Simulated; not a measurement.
# NiO, rocksalt type, relaxed

Wanted: the geometry at rest of NiO, rocksalt type (a structure type of another compound, with these elements put in), relaxing cell and atoms, and its electronic structure there.

Method: DFT, r2SCAN, with U_eff = 5.15 eV on Ni d, collinear spin, plane waves, PAW.

**1. The system as given**

It takes space group Fm-3m (No. 225, cubic). The conventional cell has a = 4.231 Å, b = 4.231 Å, c = 4.231 Å, α = 90.00°, β = 90.00°, γ = 90.00°. Ni (site symmetry m-3m) is surrounded by 6 O at 2.12 Å. O (site symmetry m-3m) is surrounded by 6 Ni at 2.12 Å.

Coordinates:

```
Ni O
1.0
     4.23093    2.11547    2.11547
     2.11547    4.23093    2.11547
     2.11547    2.11547    4.23093
Ni O
2 2
Direct
  0.00000 0.00000 0.00000
  0.50000 0.50000 0.50000
  0.25000 0.25000 0.25000
  0.75000 0.75000 0.75000
```

It starts from an earlier solution of the starting cell (checkpoint.read).

**2. Relaxing**

File input.yaml:

```yaml
crystal:
  lattice:
    - [4.23093468, 2.11546734, 2.11546734]
    - [2.11546734, 4.23093468, 2.11546734]
    - [2.11546734, 2.11546734, 4.23093468]
  atoms:
    - { symbol: Ni, position: [0.0, 0.0, 0.0], spin: 2.0 }
    - { symbol: Ni, position: [0.5, 0.5, 0.5], spin: -2.0 }
    - { symbol: O, position: [0.25, 0.25, 0.25] }
    - { symbol: O, position: [0.75, 0.75, 0.75] }
kpoints:
  mp_grid: { grid: [7, 7, 7], shift: [0, 0, 0] }
magnetization:
  spin_polarized: true
scf:
  occupations: { method: gaussian, width: 0.0467 }
  lower_state_search: "off"
hamiltonian:
  pseudopotentials: { kind: paw }
  xc: r2scan
  hubbard:
    projectors: all-electron-ortho-atomic
    sites: [{ species: Ni, l: d, u_eff: 5.15 }]
basis:
  ecutwfc: 500
  fft_grid_basis: typed
relax:
  max_steps: 80
  cell: { p_target: 0.0 }
output:
  forces: true
  stress: true
  eigenvalues: true
  bader: true
  populations: true
  elf: true
  write_potential: true
  volumetric_format: npy
  dos:
    e_range: [-12, 8]
    de: 0.05
    projected: { site_lists: { Ni: [Ni], O: [O] } }
  write_density: true
checkpoint:
  read: saved_state
```

Launch:

```sh
$ dft run input.yaml --threads 2 --pin off --max-ram 4096MiB --backend cpu --events-out ev --progress --plain --runs-dir out
```

Before running it: what results should come out? Wanted: moves; energy gained; largest move; cell; volume; pressure at the end; gap; least direct gap; Bader charges.

As calculated:

```
                            quantity                                                                      value
                               moves                                                                          3
                       energy gained                                                               2.4 meV/atom
                        largest move                                                                     0.00 Å
space group (0.01 Å), before / after                                                              Fm-3m / Fm-3m
                                cell  a = 5.145 Å, b = 5.145 Å, c = 5.145 Å, α = 33.61°, β = 33.61°, γ = 33.61°
                              volume                                                      9.29 Å³/atom (-1.9 %)
                 pressure at the end                                                                   0.00 GPa
                          gap (mesh)                                                          3.65 eV, indirect
                    least direct gap                                                                    4.32 eV
                       Bader charges                                                        Ni +1.34, O -1.34 e
                          net moment                                                           0.00 μB per cell
                      largest moment                                                1.75 μB on Ni (Bader basin)
```

**Reading.** The volume shrank by 1.9 %, and the atoms end where they began within the cell; the energy fell by 2.4 meV per atom. With 12 symmetry operations imposed, the end may be a saddle point towards distortions that break them. There is a gap of 3.65 eV, with the least direct gap at 4.32 eV. The moments, up to 1.75 μB on Ni, are compensated: the net moment is 0.00 μB per cell against 3.72 μB of absolute spin density. Ni loses most charge (+1.34 e on average) and O gains most (-1.34 e).

Against the measured lattice constant a of NiO, 4.1801 Å (300 K; ceramic; “Structural, optical and electronic properties of Ni1−xCoxO in the complete composition range”, 2020, pmc:9058517), the calculated 4.204 Å is off by +0.6 %. 2 values of this kind are on record in papers (4.176 to 4.1801 Å); this one was drawn at random among those near their median, those with a stated uncertainty first. The calculation has no thermal expansion or zero-point motion, which count for tenths of a per cent.

Limits of this run: one start, so the state may not be the lowest; gaps of Fe, Co and Ni magnets can come out low on these datasets.

**Sources of the measured values.**

From “Structural, optical and electronic properties of Ni1−xCoxO in the complete composition range”, 2020, pmc:9058517, for a ceramic of NiO at 300 K: lattice constant a 4.1801 ± 0.0003 Å.

The run behind this (4 atoms in its input) took 66 s of wall time on 2 threads of Arm Neoverse V1, with a peak memory of 0.78 GiB. The host was shared, and the program was a development build.
